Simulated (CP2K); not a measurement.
**TiSe2 under changes of volume**

One of the cells (21.671 Å³/atom); the others are scaled copies at fixed shape and fractional positions:

```
CELL_PARAMETERS angstrom
3.53600 0.00000 0.00000
-1.76800 3.06227 0.00000
0.00000 0.00000 6.00400
ATOMIC_POSITIONS crystal
Se 0.66667 0.33333 0.74480
Se 0.33333 0.66667 0.25520
Ti 0.00000 0.00000 0.00000
```

* Program: CP2K 2026.2
* Functional: PBEsol
* Potentials or basis: POTENTIAL_UZH Se GTH-PBE-q6, Ti GTH-PBE-q12; TZVP-MOLOPT-PBE-GTH basis
* Density cutoff: 6123 eV
* k mesh: 9 × 9 × 5
* Occupations: fermi-dirac, width 0.05 eV
* Spin: no spin polarisation

| volume (Å³/atom) | energy over the lowest point (meV/atom) | pressure (GPa) | largest force (eV/Å) |
| --- | --- | --- | --- |
| 20.371 | 15.31 | 4.9 | 0.759 |
| 20.804 | 4.88 | 2.8 | 0.516 |
| 21.237 | 0.00 | 0.9 | 0.289 |
| 21.671 | 0.07 | -0.9 | 0.079 |
| 22.104 | ? | ? | ? |
| 22.538 | 13.24 | -3.9 | 0.300 |
| 22.971 | 25.54 | -5.1 | 0.470 |

Question: What does the run at 22.104 Å³/atom give?

Answer: Energy over the lowest point 4.63 meV/atom; pressure -2.4 GPa; largest force 0.117 eV/Å.

Worked out: A Birch-Murnaghan fit of order 3 (a polynomial in V^(-2/3)) to the other rows has its minimum at 21.45 Å³/atom with B0 = V·E''(V) = 87 GPa and B' = 4.0 at fixed shape and positions, which overstates the stiffness. It gives 4.62 meV/atom at 22.104 Å³/atom, against the run's 4.63, and -dE/dV = -2.5 GPa, against -2.4.

Energies are extrapolated to zero smearing.

Caveats: the potentials were made for another functional, which shifts forces and pressure; this functional lacks dispersion, which binds the layers, so the pressure and a relaxed spacing across them are unreliable; the basis of atomic orbitals isn't converged, which shifts pressures, moduli and gaps.

Timing: 7 timed runs behind this (PBEsol single point; inputs of 3 atoms) needed 27 to 38 s of wall time each (median 31 s), on one thread of Arm Neoverse V2. Launch command: `OMP_NUM_THREADS=1 cp2k.psmp -i tise2_eos.inp -o tise2_eos.out`. The hosts were shared with other jobs, which can slow a run.
